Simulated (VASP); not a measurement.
Write the native input for VASP 6.6.1 that does the following.

```
Task                   : single point
Functional             : BLYP
Dispersion             : D3(BJ)
Potentials or basis    : VASP PAW PBE potentials, release 64 (Ru_pv, Si)
Cutoff                 : 520 eV
k mesh                 : 9 × 9 × 9
Occupations            : gaussian, width 0.05 eV
Spin                   : no spin polarisation
Hubbard terms          : Ru d U = 8.0 eV
Dipole correction      : no
Further INCAR settings : ALGO = Normal; EDIFF = 1e-06; NBANDS = 16
```

The structure of SiRu lies in POSCAR:

```
SiRu
1.0
    2.9161240700      0.0000000000      0.0000000000
    0.0000000000      2.9161240700      0.0000000000
    0.0000000000      0.0000000000      2.9161240700
Ru Si
1 1
Direct
    0.0000000000      0.0000000000      0.0000000000
    0.5000000000      0.5000000000      0.5000000000
```

The cell comes from a database or a generator and needn't be the stable form of this composition.

The input as run:

INCAR

```
SYSTEM = SiRu
  AGGAC = 1.0
  AGGAX = 1.0
  ALDAC = 0.0
  ALDAX = 1.0
  ALGO = Normal
  EDIFF = 1E-6
  ENCUT = 520
  GGA = B5
  ISIF = 2
  ISMEAR = 0
  IVDW = 12
  LASPH = .True.
  LCHARG = .True.
  LDAU = .True.
  LDAUJ = 0 0
  LDAUL = 2 -1
  LDAUPRINT = 1
  LDAUTYPE = 2
  LDAUU = 8 0
  LELF = .True.
  LMAXMIX = 4
  LREAL = .False.
  LVHAR = .True.
  LWAVE = .False.
  NBANDS = 16
  NELM = 150
  PREC = Accurate
  SIGMA = 0.05
  VDW_A1 = 0.4298
  VDW_A2 = 4.2359
  VDW_S6 = 1.0
  VDW_S8 = 2.6996
```

KPOINTS

```
k-points
0
Gamma
  9 9 9
  0 0 0
```

Potentials or basis: VASP PAW PBE potentials, release 64 (Ru_pv, Si).

The run is started by

```console
$ cat potpaw_PBE.64/Ru_pv/POTCAR potpaw_PBE.64/Si/POTCAR > POTCAR
$ mpirun -np 1 vasp_std > vasp.out
```

Results of the run:

The pressure is -7.9 GPa and the band gap on the k mesh is none (metal or under the smearing width). The dispersion energy per atom is -1.336 eV.

Caveat: the PAW data sets were made with another functional, which shifts forces and pressure a little; U without spin polarisation on a metal has little footing; pairwise dispersion overbinds metals, which lowers pressure and volume; the U is typed as a test and isn't derived for this compound.

Run time: 13 s on 1 thread of Intel(R) Xeon(R) Platinum 8488C (Sapphire Rapids) (shared host), peak memory 0.14 GiB.
